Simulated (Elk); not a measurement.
Core levels of LiPb

```
Li Pb
1.0
     3.52626    0.00000    0.00000
     0.00000    3.52626    0.00000
     0.00000    0.00000    3.52626
Li Pb
1 1
Cartesian
  0.0000 0.0000 0.0000
  1.7631 1.7631 1.7631
```

Atom numbers follow the list: Li1, Pb2.

The cell is the one relaxed in the Materials Project (mp-2314), not relaxed further here; entries there can be hypothetical.

Method: DFT, PBE, all-electron APW+lo, Dirac cores, scalar-relativistic bands (Elk 11.2.3 with local patches).

Settings: a Γ-centred 9×9×9 k mesh, Fermi–Dirac smearing of 0.0272 eV, R·Kmax = 8 on the mean sphere radius, lmax = 10, no spin polarisation; no run of a second program bears this one out, and levels, gaps and moments can depend on Elk's basis and start.

Levels are Kohn–Sham eigenvalues in eV below the Fermi level. Cores are solved by the Dirac equation on point nuclei, without Breit or QED terms; the bands are scalar-relativistic. These are initial-state values: measured binding energies are usually larger (except deep s levels of the heaviest atoms), while splittings and shifts carry over better.

Question: List the core levels of Pb2.

Answer: 1s 87977.5, 2s 15718.2, 2p1/2 15092.2, 2p3/2 12902.2, 3s 3769.4, 3p1/2 3487.4, 3p3/2 2998.8, 3d3/2 2536.3, 3d5/2 2432.3, 4s 849.99, 4p1/2 728.02, 4p3/2 608.41, 4d3/2 410.03, 4d5/2 387.71, 4f5/2 130.93, 4f7/2 125.90, 5s 139.38, 5p1/2 97.80, 5p3/2 75.46.

Question: What are the spin–orbit splittings of the core shells of Pb2?

Answer: 2p 2190.0 eV, 3p 488.6 eV, 3d 104.0 eV, 4p 119.6 eV, 4d 22.3 eV, 4f 5.0 eV, 5p 22.3 eV.

Shifts from these values (positive: deeper below the Fermi level) under changes of the run:

| change | Pb2 1s (eV) | Pb2 5p3/2 (eV) |
| --- | --- | --- |
| volume scaled by 1.03 | -0.02 | -0.02 |
| functional AM05 | -64.66 | -0.05 |
| functional revPBE | +2.06 | +0.04 |

Time and hardware: 4 timed runs behind this (inputs of 2 atoms) took 24 to 40 s of wall time each, on one thread of Arm Neoverse N1 (where recorded). Launch command of the longest: `OMP_NUM_THREADS=1 elk`. Some hosts were shared, so the times are rough.
